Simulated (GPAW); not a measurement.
TmN in GPAW: convergence with plane-wave cutoff (eV)

Input of the first run (plane-wave cutoff (eV) 300); the others differ in this setting and in those tied to it:

File run.py:

```python
from ase import Atoms
from ase.dft.bandgap import bandgap
from ase.io import write
from ase.units import GPa
from gpaw import GPAW, PW, setup_paths

setup_paths.insert(0, '.')

atoms = Atoms(['Tm', 'N'],
              cell=[[0.0, 2.4045, 2.4045],
                    [2.4045, 0.0, 2.4045],
                    [2.4045, 2.4045, 0.0]],
              scaled_positions=[[0.0, 0.0, 0.0],
                                [0.5, 0.5, 0.5]],
              pbc=True)
atoms.set_initial_magnetic_moments([2.0, 0.0])

calc = GPAW(mode=PW(300),
            xc='PBE',
            kpts={'size': (7, 7, 7), 'gamma': True},
            occupations={'name': 'fermi-dirac', 'width': 0.05},
            setups={'N': 'jth', 'Tm': 'jth'},
            nbands=-14,
            convergence={'density': 1e-05, 'energy': 1e-05},
            maxiter=100,
            txt='gpaw.txt')
atoms.calc = calc
energy = atoms.get_potential_energy()
forces = atoms.get_forces()
stress = atoms.get_stress()
calc.write('gs.gpw')
write('result.traj', atoms)
print(f'Energy: {energy:.6f} eV')
print('Forces (eV/A):')
print(forces.round(4))
print('Stress (GPa):', (stress / GPa).round(3))
print('Moments:', calc.get_magnetic_moments().round(3))
print('Fermi level:', round(calc.get_fermi_level(), 4), 'eV')
print(f'Gap: {bandgap(calc)[0]:.4f} eV, direct: {bandgap(calc, direct=True)[0]:.4f} eV')
```

Potentials or basis: JTH PAW 2.0, PBE, pw.

Run with:

```console
$ OMP_NUM_THREADS=1 python run.py
```

Hardware: 1 thread of Arm Neoverse V1 (shared host).

| plane-wave cutoff (eV) | energy less the tightest run, at zero smearing (meV/atom) | pressure (GPa) | largest site moment (μB) | SCF cycles | CPU time (s) | peak memory (GiB) |
| --- | --- | --- | --- | --- | --- | --- |
| 300 | 1000.47 | -19.65 | 1.68 | 18 | 25 | 0.14 |
| 350 | 503.64 | -8.48 | 1.69 | 20 | 29 | 0.15 |
| 400 | 252.22 | -2.97 | 1.69 | 19 | 30 | 0.15 |
| 500 | 49.29 | 3.82 | 1.70 | 21 | 51 | 0.16 |
| 600 | 15.41 | 5.53 | 1.70 | 22 | 48 | 0.17 |
| 700 | 10.61 | 5.97 | 1.70 | 22 | 76 | 0.18 |
| 800 | 9.31 | 5.82 | 1.70 | 22 | 92 | 0.21 |
| 1000 | 1.93 | 5.83 | 1.70 | 22 | 95 | 0.23 |
| 1200 | 0.00 | 6.16 | 1.70 | 22 | 150 | 0.26 |

Against the tightest run, the largest site moment stays within 0.02 μB from 300 on. Not settled before the last step: the energy (to 1 meV/atom), the pressure (to 0.1 GPa). The tightest run that finished is the yardstick and may itself not be fully converged.

Caveat, for the tightest run too: one-centre terms of the f shell are cut off; the magnetic or orbital state may not be the lowest; the program truncates these outside data sets; spin-orbit coupling is left out, which moves the levels of the heavy elements; without U or exact exchange the f levels are misplaced, which can close gaps and shift moments and volumes. The state reached can hang on the start; a lower one may exist.
